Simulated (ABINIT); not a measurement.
# HfS3 (P2_1/m) in ABINIT: settings compared, part 2 of 2

ABINIT 10.8.3 (patched build). Earlier steps stand in the parts before.

## Step 3: Band structure, PBEsol

run.abi

```
# Datasets: ground state, then fixed potential
ndtset 2

# Pseudopotentials
pp_dirpath "./"
pseudos "Hf.GGA_PBE-JTH.xml, S.GGA_PBE-JTH.xml"

# Structure
acell 9.7018756789 6.8009059647 17.3270806465
rprim
     1.0000000000     0.0000000000     0.0000000000
     0.0000000000     1.0000000000     0.0000000000
    -0.1315159004     0.0000000000     0.9913140612
ntypat 2
znucl 72 16
natom 8
typat 1 1 2 2 2 2 2 2
xred
     0.7144151500     0.2500000000     0.3486404600
     0.2855848500     0.7500000000     0.6513595400
     0.4728427800     0.7500000000     0.1780485500
     0.5271572200     0.2500000000     0.8219514500
     0.7622976400     0.7500000000     0.5519010100
     0.2377023600     0.2500000000     0.4480989900
     0.1242709600     0.2500000000     0.8218152200
     0.8757290400     0.7500000000     0.1781847800
chkprim 0
chksymtnons 0
tolsym 1.0e-6

# Plane-wave basis
ecut 20.0
pawecutdg 40.0
pawxcdev 0

# Exchange and correlation
ixc -116133

# Bands and occupations
occopt 3
tsmear 0.05 eV

# SCF cycle
nstep 100

# Output
iomode 3
prtwf 0
prteig 0
prtebands 0
enunit 1
prtden1 1
prtvha1 1
prtvclmb1 1
prtpot1 1

# Dataset 1
kptopt1 1
ngkpt1 5 7 3
nshiftk1 1
shiftk1 0.0 0.0 0.0
nband1 36
tolvrs1 1.0e-9

# Dataset 2: bands along G-Y-H-C-E-M1-A-X-H1
iscf2 -2
getden2 1
nband2 42
nbdbuf2 4
tolwfr2 1.0e-11
kptopt2 -8
ndivsm2 5
prteig2 1
prtvol2 -3
kptbounds2
     0.0000000000     0.0000000000     0.0000000000
     0.0000000000     0.0000000000     0.5000000000
    -0.4713328177     0.0000000000     0.6107071406
    -0.5000000000     0.0000000000     0.5000000000
    -0.5000000000     0.5000000000     0.5000000000
    -0.5286671823     0.5000000000     0.3892928594
    -0.5000000000     0.5000000000     0.0000000000
    -0.5000000000     0.0000000000     0.0000000000
    -0.5286671823     0.0000000000     0.3892928594
```

Potentials or basis: JTH PAW PBE v2.0.

Started as:

```
abinit run.abi > log 2>&1
```

run.abo:

```text
.Version 10.8.3 of ABINIT
 DATASET    1 : space group P2_1/m (# 11); Bravais mP (primitive monocl.)
================================================================================
 Values of the parameters that define the memory need for DATASET  1.
     intxc =       0    ionmov =       0      iscf =      17    lmnmax =      18
     lnmax =       6     mgfft =      72  mpssoang =       3    mqgrid =    4891
     natom =       8  nloc_mem =       2    nspden =       1   nspinor =       1
    nsppol =       1      nsym =       4    n1xccc =       1    ntypat =       2
    occopt =       3   xclevel =       2
       mpw =        4863          nfft =       86400          nkpt =          32
 PAW method is used; the additional fine FFT grid is defined by:
   mgfftf=       100    nfftf =    240000
================================================================================
================================================================================

 DATASET    2 : space group P2_1/m (# 11); Bravais mP (primitive monocl.)
================================================================================
 Values of the parameters that define the memory need for DATASET  2.
     intxc =       0    ionmov =       0      iscf =      -2    lmnmax =      18
     lnmax =       6     mgfft =      72  mpssoang =       3    mqgrid =    4891
     natom =       8  nloc_mem =       2    nspden =       1   nspinor =       1
    nsppol =       1      nsym =       4    n1xccc =       1    ntypat =       2
    occopt =       3   xclevel =       2
       mpw =        4866          nfft =       86400          nkpt =         192
 PAW method is used; the additional fine FFT grid is defined by:
   mgfftf=       100    nfftf =    240000
================================================================================
================================================================================

--------------------------------------------------------------------------------
------------- Echo of variables that govern the present computation ------------
--------------------------------------------------------------------------------
 -outvars: echo values of preprocessed input variables --------
            acell      9.7018756789E+00  6.8009059647E+00  1.7327080647E+01 Bohr
              amu      1.78490000E+02  3.20660000E+01
          chkprim           0
      chksymtnons           0
             ecut      2.00000000E+01 Hartree
           enunit           1
           getden1          0
           getden2          1
             iscf1         17
             iscf2         -2
              ixc     -116133
           jdtset        1    2
           kptopt1          1
           kptopt2         -8
         kptrlatt        5    0    0      0    7    0      0    0    3
          kptrlen1     4.76063418E+01
          kptrlen2     3.00000000E+01
            natom           8
            nband1         36
            nband2         42
           nbdbuf1          0
           nbdbuf2          4
           ndtset           2
           ndivsm1          0
           ndivsm2          5
            ngfft          40      30      72
[... 3076 lines left out ...]
    8        1.90380          3.57992730

================================================================================

 ----iterations are completed or convergence reached----

 Mean square residual over all n,k,spin=   61.515E-13; max=  99.993E-13
 reduced coordinates (array xred) for    8 atoms
       0.714415150000      0.250000000000      0.348640460000
       0.285584850000      0.750000000000      0.651359540000
       0.472842780000      0.750000000000      0.178048550000
       0.527157220000      0.250000000000      0.821951450000
       0.762297640000      0.750000000000      0.551901010000
       0.237702360000      0.250000000000      0.448098990000
       0.124270960000      0.250000000000      0.821815220000
       0.875729040000      0.750000000000      0.178184780000

 cartesian coordinates (angstrom) at end:
    1      3.24739636683660     0.89972111189300     3.16895142193491
    2      0.68073319892587     2.69916333567900     5.92050257297696
    3      2.21287474294544     2.69916333567900     1.61836410408577
    4      1.71525482281703     0.89972111189300     7.47108989082611
    5      3.24811739458895     2.69916333567900     5.01647884014040
    6      0.68001217117352     0.89972111189300     4.07297515477148
    7     -0.35300359546526     0.89972111189300     7.46985163450839
    8      4.28113316122773     2.69916333567900     1.61960236040349
 length scales=  9.701875678900  6.800905964700 17.327080646500 bohr
              =  5.134011508805  3.598884447572  9.169096203386 angstroms
 Eigenvalues (   eV  ) for nkpt= 192  k points:
 kpt#   1, nband= 42, wtk=  1.00000, kpt=  0.0000  0.0000  0.0000 (reduced coord)
 -59.14605  -59.14526  -27.88773  -27.86002  -27.76641  -27.75913  -27.69034  -27.67094
 -12.63390  -12.37410  -10.10835   -8.79680   -7.50336   -7.48653   -3.29676   -3.01144
  -2.37885   -2.00835   -1.89301   -0.96841   -0.83389    0.13242    0.51522    1.46026
   1.92248    2.09074    2.13280    2.26605    2.42843    2.54870    3.62935    4.29610
   6.28529    6.36140    6.54513    6.85543    7.03614    7.21350    7.23169    7.38055
   7.91744    8.26940
 kpt#   2, nband= 42, wtk=  1.00000, kpt=  0.0000  0.0000  0.0250 (reduced coord)
 -59.14605  -59.14526  -27.88773  -27.86002  -27.76641  -27.75913  -27.69034  -27.67094
 -12.63354  -12.37455  -10.10820   -8.79680   -7.50338   -7.48651   -3.29641   -3.01132
  -2.38596   -2.00807   -1.88556   -0.96831   -0.83407    0.13300    0.51546    1.45843
   1.92022    2.09278    2.13286    2.26600    2.42815    2.54843    3.62874    4.29676
   6.28505    6.36151    6.54585    6.85385    7.03706    7.21260    7.23120    7.38180
   7.91982    8.25098
 kpt#   3, nband= 42, wtk=  1.00000, kpt=  0.0000  0.0000  0.0500 (reduced coord)
 -59.14605  -59.14526  -27.88773  -27.86002  -27.76641  -27.75913  -27.69034  -27.67093
 -12.63247  -12.37589  -10.10775   -8.79681   -7.50345   -7.48645   -3.29536   -3.01095
[... 1313 lines left out ...]
 kpt# 191, nband= 42, wtk=  1.00000, kpt= -0.5268  0.0000  0.3633 (reduced coord)
 -59.14568  -59.14561  -27.87597  -27.87370  -27.76298  -27.76238  -27.68453  -27.68291
 -12.36111  -12.26345   -9.56695   -9.47770   -8.28786   -8.19252   -2.59899   -2.13716
  -1.30196   -1.21341   -0.84140   -0.76907    0.02227    0.15349    0.44455    0.64240
   0.88052    0.95578    1.55878    2.10209    2.31880    2.33706    4.00258    4.12053
   4.35271    4.45655    5.56391    5.66883    6.83323    6.94105    7.38691    7.53144
   8.09831    8.22456
 kpt# 192, nband= 42, wtk=  1.00000, kpt= -0.5287  0.0000  0.3893 (reduced coord)
 -59.14568  -59.14561  -27.87605  -27.87361  -27.76300  -27.76236  -27.68459  -27.68285
 -12.36159  -12.26331   -9.57167   -9.47426   -8.28697   -8.18977   -2.60345   -2.14504
  -1.30567   -1.21269   -0.84192   -0.76943    0.01374    0.16158    0.48227    0.65090
   0.87752    0.96336    1.54302    2.07478    2.31410    2.33627    4.00029    4.12865
   4.35343    4.45680    5.56491    5.67414    6.84192    6.94428    7.39005    7.54087
   8.08636    8.21042

== END DATASET(S) ==============================================================
================================================================================

 -outvars: echo values of variables after computation  --------
            acell      9.7018756789E+00  6.8009059647E+00  1.7327080647E+01 Bohr
           etotal1    -1.6236914089E+02
            fcart1     5.2925270085E-05  1.4847168361E-29  1.1811564359E-03
                      -5.2925270085E-05 -1.4847168361E-29 -1.1811564359E-03
                      -5.5122082799E-03 -0.0000000000E+00  2.0914583420E-03
                       5.5122082799E-03 -0.0000000000E+00 -2.0914583420E-03
                      -1.5975980009E-04 -0.0000000000E+00  1.2239336622E-03
                       1.5975980009E-04 -0.0000000000E+00 -1.2239336622E-03
                      -5.5013032107E-03  1.4847168361E-29 -2.3771806006E-03
                       5.5013032107E-03 -1.4847168361E-29  2.3771806006E-03
            rprim      1.0000000000E+00  0.0000000000E+00  0.0000000000E+00
                       0.0000000000E+00  1.0000000000E+00  0.0000000000E+00
                      -1.3151590040E-01  0.0000000000E+00  9.9131406120E-01
           strten1     5.7776238361E-05  7.7831838591E-05  5.6949343185E-05
                       0.0000000000E+00 -5.9549963934E-07  0.0000000000E+00
           xangst      3.2473963668E+00  8.9972111189E-01  3.1689514219E+00
                       6.8073319893E-01  2.6991633357E+00  5.9205025730E+00
                       2.2128747429E+00  2.6991633357E+00  1.6183641041E+00
                       1.7152548228E+00  8.9972111189E-01  7.4710898908E+00
                       3.2481173946E+00  2.6991633357E+00  5.0164788401E+00
                       6.8001217117E-01  8.9972111189E-01  4.0729751548E+00
                      -3.5300359547E-01  8.9972111189E-01  7.4698516345E+00
                       4.2811331612E+00  2.6991633357E+00  1.6196023604E+00
             xred      7.1441515000E-01  2.5000000000E-01  3.4864046000E-01
                       2.8558485000E-01  7.5000000000E-01  6.5135954000E-01
                       4.7284278000E-01  7.5000000000E-01  1.7804855000E-01
                       5.2715722000E-01  2.5000000000E-01  8.2195145000E-01
                       7.6229764000E-01  7.5000000000E-01  5.5190101000E-01
                       2.3770236000E-01  2.5000000000E-01  4.4809899000E-01
                       1.2427096000E-01  2.5000000000E-01  8.2181522000E-01
                       8.7572904000E-01  7.5000000000E-01  1.7818478000E-01
 Calculation completed.
```

What came out:

| Item | Value |
| --- | --- |
| Free energy | -4418.2894 eV |
| Pressure | -1.9 GPa |
| Largest force | 0.308 eV/Å |
| Band gap on the k mesh | 1.01 eV, indirect (least direct gap 1.04 eV) |
| Band gap along the path | 1.01 eV, indirect (least direct gap 1.04 eV) |
| Valence electrons inside the program's atomic spheres | Hf 9.44; S 3.58, 3.60 |

Forces on the atoms (eV/Å):
```
Hf   0.003  0.000  0.061
Hf  -0.003  0.000 -0.061
S   -0.283  0.000  0.108
S    0.283  0.000 -0.108
S   -0.008  0.000  0.063
S    0.008  0.000 -0.063
S   -0.283  0.000 -0.122
S    0.283  0.000  0.122
```

Stress tensor (GPa, compression positive):
```
-1.70  0.00  0.02
 0.00 -2.29  0.00
 0.02  0.00 -1.68
```

Levels at the corners of the path, in eV from the valence-band top:
| point | band 26 | band 27 | band 28 | band 29 | band 30 | band 31 | band 32 | band 33 | band 34 | band 35 |
| --- | --- | --- | --- | --- | --- | --- | --- | --- | --- | --- |
| Γ | -0.46 | -0.42 | -0.28 | -0.12 | 0.00 | 1.08 | 1.75 | 3.74 | 3.81 | 4.00 |
| Y | -0.41 | -0.37 | -0.29 | -0.17 | -0.03 | 1.01 | 1.82 | 3.71 | 3.83 | 4.13 |
| H | -1.59 | -1.01 | -0.47 | -0.23 | -0.21 | 1.45 | 1.58 | 1.80 | 1.91 | 3.02 |
| C | -1.62 | -1.03 | -0.56 | -0.25 | -0.22 | 1.42 | 1.60 | 1.81 | 1.87 | 3.06 |
| E | -1.93 | -1.56 | -1.56 | -1.08 | -1.08 | 1.79 | 1.79 | 3.60 | 3.60 | 3.93 |
| M1 | -1.93 | -1.55 | -1.55 | -1.07 | -1.07 | 1.82 | 1.82 | 3.54 | 3.54 | 3.94 |
| A | -1.87 | -1.62 | -1.62 | -0.98 | -0.98 | 1.78 | 1.78 | 3.52 | 3.52 | 3.82 |
| X | -1.65 | -0.62 | -0.23 | -0.20 | -0.16 | 1.42 | 1.61 | 1.78 | 1.85 | 3.02 |
| H1 | -1.59 | -1.01 | -0.47 | -0.23 | -0.21 | 1.45 | 1.58 | 1.80 | 1.91 | 3.02 |

Caveat: the PAW data sets were made with another functional, which shifts forces and pressure a little; spin-orbit coupling is left out, which moves the levels of the heavy elements; this functional lacks dispersion, which binds the layers, so the pressure and a relaxed spacing across them are unreliable.

## Step 4: Against experiment

Step 2. The gap isn't set beside the measured one, since this odd mesh misses points on the zone boundary.

Step 3. Measured gap of HfS3: 2.45 eV (optical; “Insulator-to-superconductor transition in quasi-one-dimensional HfS3 under pressure”, 2021, arxiv:2111.02060). This calculation gives 1.01 eV (-1.44 eV). So large a miss can be the level of theory's own, or it may mean another phase, state or a wrong row. Spin-orbit coupling on Hf is left out. The value is that of PBEsol, without temperature or zero-point motion. Semilocal functionals fall short of measured gaps as a rule. The cell is a database's relaxed one, not the measured one, which moves gaps too.
